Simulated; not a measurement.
MgSe, DFT, PBEsol, PAW with the program's default frozen-core files, scalar-relativistic, run on 1 thread of Arm Neoverse V2 on a shared host.

The cell is the one relaxed in the Materials Project (mp-1018040), not relaxed further here; entries there can be hypothetical. The listed cell was then made from it by scaling, straining or moving an atom.

Command: `dft run input.yaml --threads 1 --pin off --max-ram 6144MiB --backend cpu --events-out ev --progress --plain --runs-dir out`

```yaml
crystal:
  lattice:
    - [4.0948231969, 0.0, 0.0]
    - [-2.0474115985, 3.5462209126, 0.0]
    - [0.0, 0.0, 6.81671783]
  atoms:
    - { symbol: Mg, position: [0.6666666667, 0.3333333333, 0.49831224] }
    - { symbol: Mg, position: [0.3333333333, 0.6666666667, 0.99831224] }
    - { symbol: Se, position: [0.6666666667, 0.3333333333, 0.87668776] }
    - { symbol: Se, position: [0.3333333333, 0.6666666667, 0.37668776] }
kpoints:
  mp_grid: { grid: [7, 7, 4] }
scf:
  occupations: { method: fermi_dirac, width: 0.01 }
hamiltonian:
  xc: pbesol
  pseudopotentials: { kind: paw }
output:
  forces: true
  stress: true
  eigenvalues: true
  efg: { contact_densities: true }
```

Task: How large is the problem that the program sets up?

Result: 24 irreducible k-points, 1943 plane waves at Γ, 32 bands.

Task: About how long does it take, and how much memory does it use?

Result: 6.5 s of wall time for 6 SCF iterations, with a peak of 0.35 GiB. Times on shared machines scatter by tens of per cent.

Task: And the same cell and mesh by crystal-made all-electron datasets, asked for forces, stress, eigenvalues, efg, on the same hardware?

Result: 9.5 s, peak memory 0.52 GiB.
